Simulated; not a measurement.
# How much do the gradients of CaBe₁₃ depend on the method?

Cell: a Materials Project structure (computed, not necessarily an observed phase), taken as it stands.

```xyz
28
Lattice="0.0000 5.1326 5.1326 5.1326 0.0000 5.1326 5.1326 5.1326 0.0000" Properties=species:S:1:pos:R:3 pbc="T T T"
Ca    2.5663    2.5663    2.5663
Ca    7.6990    7.6990    7.6990
Be    0.0000    0.0000    0.0000
Be    5.1326    5.1326    5.1326
Be    6.2849    5.1326    1.8101
Be    5.1326    6.2849    6.9427
Be    5.1326    3.9804    6.9427
Be    6.9427    5.1326    3.9804
Be    3.3225    5.1326    6.2849
Be    6.2849    6.9427    5.1326
Be    6.2849    3.3225    5.1326
Be    1.8101    6.2849    5.1326
Be    5.1326    1.8101    6.2849
Be    5.1326    1.8101    3.9804
Be    8.4552    3.9804    5.1326
Be    8.4552    6.2849    5.1326
Be    5.1326    8.4552    3.9804
Be    1.8101    3.9804    5.1326
Be    5.1326    8.4552    6.2849
Be    6.9427    5.1326    6.2849
Be    5.1326    6.2849    3.3225
Be    3.9804    6.9427    5.1326
Be    3.9804    3.3225    5.1326
Be    5.1326    3.9804    3.3225
Be    3.3225    5.1326    3.9804
Be    3.9804    5.1326    1.8101
Be    3.9804    5.1326    8.4552
Be    6.2849    5.1326    8.4552
```

Atoms are numbered from 1 in the order listed; like atoms form one site, named after its first atom.

First run. Method: Kohn–Sham DFT, PBE, plane waves and PAW, scalar-relativistic, 420 eV cutoff, Γ-centred 5×5×5 k-points, Fermi–Dirac smearing 0.05 eV.

| site | atom | V_zz (10²¹ V/m²) | η |
| --- | --- | --- | --- |
| Be5 | 5 | 0.19 | 0.87 |

Second run. The same atoms and settings, except that the functional is r2SCAN, the cutoff is 500 eV and the mesh is 6×6×6.

**Question.** What does the second run give?

**Answer.** 

| site | atom | V_zz | η | change of V_zz |
| --- | --- | --- | --- | --- |
| Be5 | 5 | 0.18 | 0.83 | -0.01 |

No V_zz moves by more than 0.02. Sites without a gradient aren't listed.

Time and hardware: of two timed runs behind this (inputs of 28 atoms), the shorter took 24 s of wall time and the longer 70 s, on one thread of Arm Neoverse V1. Launch command: `dft run input.yaml --threads 1 --pin off --max-ram 2560MiB --backend cpu --events-out ev --progress --plain --runs-dir out`. The hosts were shared, so the times are rough. The program was a development build.
